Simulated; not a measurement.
TiNi

Method: PBE, scalar-relativistic; collinear spin; PAW, 420 eV, 12×12×12 k-mesh, Gaussian smearing of 0.05 eV. The datasets are the program's generated set soft_2.

```
CELL_PARAMETERS angstrom
3.00993 0.00000 0.00000
0.00000 3.00993 0.00000
0.00000 0.00000 3.00993
ATOMIC_POSITIONS crystal
Ti 0.50000 0.50000 0.50000
Ni 0.00000 0.00000 0.00000
```

The chain of runs began from a cell as deposited in COD, expanded in volume.

Magnetic state: weakly polarised, site spin moments Ti 0.05 μB.

The geometry was relaxed with PBE and stays fixed; the gap of the first row includes a band path, the others are on their meshes. A negative pressure means that the level wants a smaller cell.

| level | k-mesh | gap (eV) | P (GPa) | largest spin moment (μB) | rough cost (core-min) |
| --- | --- | --- | --- | --- | --- |
| PBE | 12×12×12 | metal | 0.1 | 0.05 | – |

(1) One more run on this cell gave a gap of zero (metallic), a pressure of -6.5 GPa, a largest spin moment of 0.00 μB. Which level was it?
A. PBEsol (12×12×12)
B. LDA (12×12×12)
C. r²SCAN (12×12×12, 500 eV)
D. PBE with spin–orbit coupling, moments started along [001] (12×12×12)

(2) One more run on this cell gave a gap of zero (metallic), a pressure of -3.5 GPa, a largest spin moment of 0.23 μB. Which level was it?
A. LDA (12×12×12)
B. PBEsol (12×12×12)
C. r²SCAN (12×12×12, 500 eV)
D. PBE with spin–orbit coupling, moments started along [001] (12×12×12)

Answers:

(1) A.

(2) C.

The levels offered and not asked for:
```json
{"level": "LDA", "k-mesh": "12×12×12", "gap (eV)": "metal", "P (GPa)": "-12.0", "largest spin moment (μB)": "0.00", "rough cost (core-min)": "–"}
{"level": "PBE with spin–orbit coupling, moments started along [001]", "k-mesh": "12×12×12", "gap (eV)": "metal", "P (GPa)": "0.1", "largest spin moment (μB)": "0.05", "rough cost (core-min)": "4"}
```

**Why the levels differ.**

To first order a pressure P at this geometry moves the equilibrium volume by ΔV/V ≈ P/B0, with B0 = 158 GPa from PBE's equation of state: r²SCAN −3.45/157.6 = −2.2 %, about 13.3 Å³/atom; PBEsol −6.54/157.6 = −4.2 %, about 13.1 Å³/atom; LDA −12.00/157.6 = −7.6 %, about 12.6 Å³/atom (from 13.63). These are estimates, not relaxations, and those over 6 % overshoot where the cell shrinks, since it stiffens.

The pressures rise from LDA over PBEsol to PBE. The gradient terms favour an uneven density and so weaken the binding; PBEsol's are smaller than PBE's, and LDA has none.

Site moments are integrated over atomic spheres, and over Gaussian weights of 0.5 Å with spin–orbit coupling, which catches less, so rows with and without it don't compare exactly; the coupling itself also lowers spin moments.

So small a moment in a metal hangs on mesh and smearing, and semilocal functionals can overstate it, so the real crystal may have none.

Levels after the first row that show no cost went on from its state.

Pressures are a third of the stress tensor's trace; costs are rough, on shared cores (Arm Neoverse V1).

TiNi is metallic at every level, as expected for an intermetallic bound by overlapping Ti and Ni d states. The Ni d states lie deeper and are largely filled, while those at the Fermi level have strong Ti character, which probably explains why PBE's small moment appears on Ti. Spin-orbit coupling changes neither the pressure nor the moment noticeably, as befits a 3d compound.

The moment does not follow the pressure: r²SCAN wants a smaller cell than PBE, yet gives 0.23 μB against 0.05 μB. Since the geometry is shared, this suggests a stronger exchange splitting in r²SCAN acting on a sizeable density of states at the Fermi level, rather than a volume effect. TiNi is known as a paramagnet without magnetic order, so the r²SCAN moment is better read as a product of the functional than as a prediction of ferromagnetism.

A near-zero pressure in the cubic cell does not test the shear and shuffle instability that leads to the monoclinic martensite on cooling.
